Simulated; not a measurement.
Crystal: Au.

```
CELL_PARAMETERS angstrom
0.00000 2.03500 2.03500
2.03500 0.00000 2.03500
2.03500 2.03500 0.00000
ATOMIC_POSITIONS crystal
Au 0.00000 0.00000 0.00000
```

- Program: an electronic-structure code
- Task: relaxation of cell and atoms
- Functional: HF
- Potentials or basis: built-in PAW
- Cutoff: 420 eV (not typed: the program's choice for these potentials)
- k mesh: 6 × 6 × 6
- Occupations: fermi-dirac, width 0.05 eV
- Spin: no spin polarisation

At the start: volume 16.85 Å³/atom.

Where does the relaxation end?

It ends after 8 steps and the volume is 20.77 Å³/atom (+23.2 %); space group Fm-3m (No. 225, to 0.05 Å).

The path:
| step | energy change (eV) | largest force (eV/Å) | volume (Å³) |
| --- | --- | --- | --- |
| 1 | 0.0000 | 0.0000 | 16.85 |
| 2 | -0.2015 | 0.0000 | 19.44 |
| 3 | -0.2491 | 0.0000 | 20.03 |
| 4 | -0.2514 | 0.0000 | 20.88 |
| 5 | -0.2519 | 0.0000 | 20.80 |
| 6 | -0.2777 | 0.0000 | 20.80 |
| 7 | -0.2779 | 0.0000 | 20.77 |
| 8 | -0.2777 | 0.0000 | 20.77 |

Final structure:
```xyz
1
Lattice="0.0000 2.1817 2.1817 2.1817 0.0000 2.1817 2.1817 2.1817 0.0000" Properties=species:S:1:pos:R:3 pbc="T T T"
Au    0.0000    0.0000    0.0000
```

Caveat: the k mesh is coarse (spacing up to 0.45 Å⁻¹), so the values aren't converged, least of all with exact exchange; the volume moved by over 15 %; the plane-wave basis is chosen anew once the cell has moved, so the energies of steps on either side of that aren't comparable; the pressure holds a Pulay correction of +0.8 GPa for the finite cutoff; the volume moved by +23 % from the deposited cell, more than functionals usually miss; the PAW data sets come from PBE, with cores solved anew for the run's functional, which leaves a small shift of forces and pressure.

The HF cell relaxation behind this took 56 s (wall time) on 2 threads of Arm Neoverse V1, with a peak memory of 0.65 GiB. The command was `dft run input.yaml --threads 2 --pin off --max-ram 5632MiB --backend cpu --events-out ev --progress --plain --runs-dir out`. The host was shared with other jobs. The program was a development build.
